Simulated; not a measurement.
Vibrations of TeRh (P6_3/mmc) by finite displacements

```
CELL_PARAMETERS angstrom
4.01047 0.00000 0.00000
-2.00523 3.47317 0.00000
0.00000 0.00000 5.59813
ATOMIC_POSITIONS crystal
Te 0.33333 0.66667 0.25000
Te 0.66667 0.33333 0.75000
Rh 0.00000 0.00000 0.00000
Rh 0.00000 0.00000 0.50000
```

The conventional cell has a = 4.010 Å, b = 4.010 Å, c = 5.598 Å, α = 90.00°, β = 90.00°, γ = 120.00°. Te (atom 1) has 6 Rh at 2.71 Å as nearest neighbours. Rh (atom 3) has 6 Te at 2.71 Å and 2 Rh at 2.80 Å as nearest neighbours.

Level of theory, where no other is named: PBEsol, all-electron LAPW, scalar-relativistic. k mesh 8×8×6, Fermi-Dirac smearing of 0.050 eV, basis error target 1 meV/atom. The cell was relaxed by PAW under this functional.

Atoms are displaced by 0.01 Å in the primitive cell, which gives the zone-centre modes alone. Negative values stand for unstable modes.

Question: Is the structure dynamically stable at these wave vectors?

Answer: Yes, no mode is unstable there; wave vectors off this mesh aren't tested.

Question: How do the optical zone-centre modes decompose, and which are active?

Answer: Point group 6/mmm: Γ_opt = E2u + A2u + E2g + B1g + E1u + B2u.

| label | cm⁻¹ | activity | mostly |
| --- | --- | --- | --- |
| E2u | 80.4 | silent | Rh (100 %) |
| A2u | 129.4 | IR | Rh (55 %) |
| E2g | 143.7 | Raman | Te (100 %) |
| B1g | 153.9 | silent | Te (100 %) |
| E1u | 162.7 | IR | Rh (55 %) |
| B2u | 216.1 | silent | Rh (100 %) |

In a metal the activity is that of symmetry alone; free carriers screen the infrared modes.

Question: How well do frozen-core PAW files reproduce these all-electron values?

Answer: With a cutoff of 420 eV and displacements of 0.0025 Å, the r.m.s. difference over the modes is 0.2 cm⁻¹; the largest difference is 80.2 (PAW) against 80.4 cm⁻¹ (LAPW).

Question: The cell is scaled evenly to 75.637 and 80.316 Å³ (from 77.977), with free atoms relaxed and the shape held, so these aren't the values under hydrostatic pressure. What are the mode Grüneisen parameters γ = −d ln ω/d ln V?

Answer: For the highest mode, 233.1 cm⁻¹ in the small cell and 200.0 in the large one give γ ≈ 2.55. From the change of the dynamical matrix on each mode:

```
point   cm⁻¹     γ
Gamma   80.4  3.59
Gamma  129.4  3.19
Gamma  143.7  2.16
Gamma  153.9  1.88
Gamma  162.7  3.01
Gamma  216.1  2.56
```

Limits of these numbers: responses of metals move with mesh and smearing; zone-boundary modes aren't tested; the frozen-core PAW files of the compared runs were fitted under PBE, their cores solved anew for this functional.

Run times: of two of the runs behind this (PBEsol phonon), the shorter took 35 s of wall time and the longer 4.6 min, on one thread of Intel Xeon 6975P-C (Granite Rapids). Launch command: `dft run input.yaml --threads 1 --pin off --max-ram 3072MiB --backend cpu --events-out ev --progress --plain --runs-dir out`. The hosts were shared, and the program was a development build.
